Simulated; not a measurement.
## SnS under changes of volume

One of the cells (24.863 Å³/atom); the others are scaled copies at fixed shape and fractional positions:

```
CELL_PARAMETERS angstrom
2.07400 -5.74000 0.00000
2.07400 5.74000 0.00000
0.00000 0.00000 4.17700
ATOMIC_POSITIONS crystal
Sn 0.12000 0.88000 0.75000
Sn 0.88000 0.12000 0.25000
S 0.34900 0.65100 0.75000
S 0.65100 0.34900 0.25000
```

Measurements of this composition are mostly on another form, of space group No. 62.

| Item | Value |
| --- | --- |
| Program | unnamed code |
| Functional | PBE |
| Potentials or basis | built-in PAW |
| Cutoff | 420 eV (not typed: the program's choice for these potentials) |
| k mesh | 7 × 7 × 7 |
| Occupations | fermi-dirac, width 0.05 eV |
| Spin | no spin polarisation |

```tsv
volume (Å³/atom)	energy over the lowest point (meV/atom)	pressure (GPa)	gap on the mesh (eV)	largest force (eV/Å)
23.371	5.84	2.3	0.62	0.204
23.869	?	?	?	?
24.366	0.00	-0.3	0.78	0.320
24.863	2.59	-1.4	0.85	0.427
25.360	8.34	-2.3	0.91	0.527
25.858	16.94	-3.2	0.96	0.620
26.355	28.09	-4.0	1.00	0.707
```

What does the run at 23.869 Å³/atom give?

Energy over the lowest point 0.95 meV/atom; pressure 0.9 GPa; gap on the mesh 0.70 eV; largest force 0.206 eV/Å.

Worked out: A Birch-Murnaghan fit of order 3 (a polynomial in V^(-2/3)) to the other rows has its minimum at 24.24 Å³/atom with B0 = V·E''(V) = 57 GPa and B' = 4.3 at fixed shape and positions, which overstates the stiffness. It gives 0.95 meV/atom at 23.869 Å³/atom, against the run's 0.95, and -dE/dV = 0.9 GPa, against 0.9. A parabola through the other rows of the gap, of slope 3.91 eV per unit of ln V there, gives 0.71 eV, against the run's 0.70.

Energies are extrapolated to zero smearing.

Caveats: odd divisions of the mesh miss points on the zone boundary, where band edges often lie, so the gap on the mesh can be too wide; spin-orbit coupling is left out, which moves the levels of the heavy elements; the cell was measured hot, at 905 K.

A mesh can miss the band edges.

Timing: 7 timed runs behind this (PBE single point; inputs of 4 atoms) needed 5.8 to 10 s of wall time each (median 7 s), on one thread of Intel Xeon at 2.3 GHz. Launch command: `dft run input.yaml --threads 1 --pin off --max-ram 3584MiB --backend cpu --events-out ev --progress --plain --runs-dir out`. The hosts were shared with other jobs. The program was a development build.
